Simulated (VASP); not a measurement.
# Ta2C (P-3m1) in VASP: reference runs, part 2 of 2

VASP 6.6.1.

## (3) Single point, PBE (atoms moved at random, drawn with an rms of 0.05 Å)

The input, INCAR:

```
  ALGO = Normal
  EDIFF = 1E-7
  ENCUT = 520
  GGA = PE
  ISIF = 2
  ISMEAR = -1
  LASPH = T
  LCHARG = F
  LREAL = F
  LWAVE = F
  NBANDS = 20
  NELM = 60
  PREC = Accurate
  SIGMA = 0.05
```

The input, KPOINTS:

```
k-points
0
Gamma
  10 10 6
```

The input, POSCAR:

```
Ta2C
1.0
    3.1059000000      0.0000000000      0.0000000000
   -1.5529500000      2.6897883016      0.0000000000
    0.0000000000      0.0000000000      4.9464000000
Ta C
2 1
Direct
    0.6786540000      0.3414230000      0.7517690000
    0.3298610000      0.6662120000      0.2591680000
    0.0109990000     -0.0004500000      0.0059950000
```

Potentials or basis: VASP PAW PBE potentials, release 64 (Ta_pv, C).

On the command line:

```bash
$ cat potpaw_PBE.64/Ta_pv/POTCAR potpaw_PBE.64/C/POTCAR > POTCAR
$ mpirun -np 1 vasp_std > vasp.out
```

OUTCAR:

```text
EDIFF = 1E-7
   ENCUT = 520
   GGA = PE
   ISIF = 2
   ISMEAR = -1
   LASPH = T
   LREAL = F
   NELM = 60
   PREC = Accurate

 ion  position               nearest neighbor table
   1  0.679  0.341  0.752-   3 2.17   3 2.19   3 2.21   2 3.00   2 3.04   2 3.04   2 3.06   2 3.10
                             2 3.10
   2  0.330  0.666  0.259-   3 2.16   3 2.19   3 2.22   1 3.00   1 3.04   1 3.04   1 3.06   1 3.10
                             1 3.10
   3  0.011  1.000  0.006-   2 2.16   1 2.17   2 2.19   1 2.19   1 2.21   2 2.22

  LATTYP: Found a hexagonal cell.
 ALAT       =     3.1059000000
 C/A-ratio  =     1.5925818603

  Lattice vectors:

 A1 = (   3.1059000000,   0.0000000000,   0.0000000000)
 A2 = (  -1.5529500000,   2.6897883016,   0.0000000000)
 A3 = (   0.0000000000,   0.0000000000,   4.9464000000)

Analysis of symmetry for initial positions (statically):
=====================================================================
 Subroutine PRICEL returns:
 Original cell was already a primitive cell.

[... 193 lines left out ...]
  free energy    TOTEN  =       -34.65203095 eV

  energy without entropy =      -34.64484976  energy(sigma->0) =      -34.64844036

 E-fermi :   6.5897     XC(G=0): -12.7694

 val. band max:        6.5875294572   @ k =   0.0000   0.1000   0.1667
 cond. band min:       6.5984369990   @ k =   0.1000  -0.1000   0.3333
 fundamental gap:      0.0109075418
 Fermi energy:         6.5896550631

 k-point     1 :       0.0000    0.0000    0.0000
  band No.  band energies     occupation
      1     -28.2893      2.00000
      2     -27.6206      2.00000
      3     -27.6090      2.00000
      4     -27.5103      2.00000
      5     -27.4973      2.00000
      6     -27.4213      2.00000
[... 909 lines left out ...]
     19      12.6909      0.00000
     20      13.3499      0.00000

 [... further k-points ...]

------------------------ aborting loop because EDIFF is reached ----------------------------------------

  FORCE on cell =-STRESS in cart. coord.  units (eV):
  Direction    XX          YY          ZZ          XY          YZ          ZX
  --------------------------------------------------------------------------------------
  -------------------------------------------------------------------------------------
  Total        1.1424030      1.1175367      0.8579985      0.0045426      0.1520113      0.2567451
  in kB       44.2930031     43.3288904     33.2661337      0.1761234      5.8937506      9.9544644
  external PRESSURE =      40.2960091 kB  Pullay stress =       0.0000000 kB

 VOLUME and BASIS-vectors are now :
 -----------------------------------------------------------------------------
  energy-cutoff  :      520.00
  volume of cell :       41.32
      direct lattice vectors                 reciprocal lattice vectors
     3.105900000  0.000000000  0.000000000     0.321967868  0.185888235  0.000000000
    -1.552950000  2.689788302  0.000000000     0.000000000  0.371776470  0.000000000
     0.000000000  0.000000000  4.946400000     0.000000000  0.000000000  0.202167233

 POSITION                                       TOTAL-FORCE (eV/Angst)
 -----------------------------------------------------------------------------------
      1.57762      0.91836      3.71855         0.069148     -0.225534      0.031873
     -0.01008      1.79197      1.28195         0.434024     -0.000811      0.022918
     -1.51809      2.68858      0.02965        -0.503171      0.226345     -0.054791
 -----------------------------------------------------------------------------------
    total drift:                               -0.000004      0.000005      0.000093

  FREE ENERGIE OF THE ION-ELECTRON SYSTEM (eV)
  ---------------------------------------------------
  free  energy   TOTEN  =       -34.6520309522 eV

  energy  without entropy=      -34.6448497598  energy(sigma->0) =      -34.64844036
```

OSZICAR:

```text
N       E                     dE             d eps       ncg     rms          rms(c)
DAV:   1     0.200162878489E+03    0.20016E+03   -0.14822E+04 12160   0.136E+03
DAV:   2    -0.305529572081E+02   -0.23072E+03   -0.22543E+03 13844   0.380E+02
DAV:   3    -0.386371216928E+02   -0.80842E+01   -0.79913E+01 15540   0.641E+01
DAV:   4    -0.387283301822E+02   -0.91208E-01   -0.90834E-01 15048   0.672E+00
DAV:   5    -0.387291204255E+02   -0.79024E-03   -0.79005E-03 15112   0.590E-01    0.277E+01
DAV:   6    -0.348763182757E+02    0.38528E+01   -0.18844E+01 15020   0.245E+01    0.117E+01
DAV:   7    -0.346940141050E+02    0.18230E+00   -0.14801E+00 13660   0.750E+00    0.581E+00
DAV:   8    -0.346569035250E+02    0.37111E-01   -0.19341E-01 14636   0.300E+00    0.586E-01
DAV:   9    -0.346522988149E+02    0.46047E-02   -0.27467E-02 14884   0.993E-01    0.208E-01
DAV:  10    -0.346520664301E+02    0.23238E-03   -0.37204E-03 15288   0.506E-01    0.670E-02
DAV:  11    -0.346520552434E+02    0.11187E-04   -0.28967E-04 15088   0.178E-01    0.405E-02
DAV:  12    -0.346520339838E+02    0.21260E-04   -0.19490E-04 13908   0.847E-02    0.215E-02
DAV:  13    -0.346520317035E+02    0.22803E-05   -0.23809E-05 13840   0.291E-02    0.558E-03
DAV:  14    -0.346520310804E+02    0.62310E-06   -0.17523E-06 14460   0.109E-02    0.170E-03
DAV:  15    -0.346520309603E+02    0.12017E-06   -0.18840E-07 10836   0.301E-03    0.493E-04
DAV:  16    -0.346520309522E+02    0.80772E-08   -0.24046E-08  6972   0.102E-03
   1 F= -.34652031E+02 E0= -.34648440E+02  d E =-.718119E-02
```

What came out:

```yaml
Free_energy: -34.6520 eV
Pressure: 4.0 GPa
Largest_force: 0.554 eV/Å
Band_gap_on_the_k_mesh: none (metal or under the smearing width)
```

Forces on the atoms (eV/Å):
```
Ta   0.069 -0.226  0.032
Ta   0.434 -0.001  0.023
C   -0.503  0.226 -0.055
```

Stress tensor (GPa, compression positive):
```
4.43 0.02 1.00
0.02 4.33 0.59
1.00 0.59 3.33
```
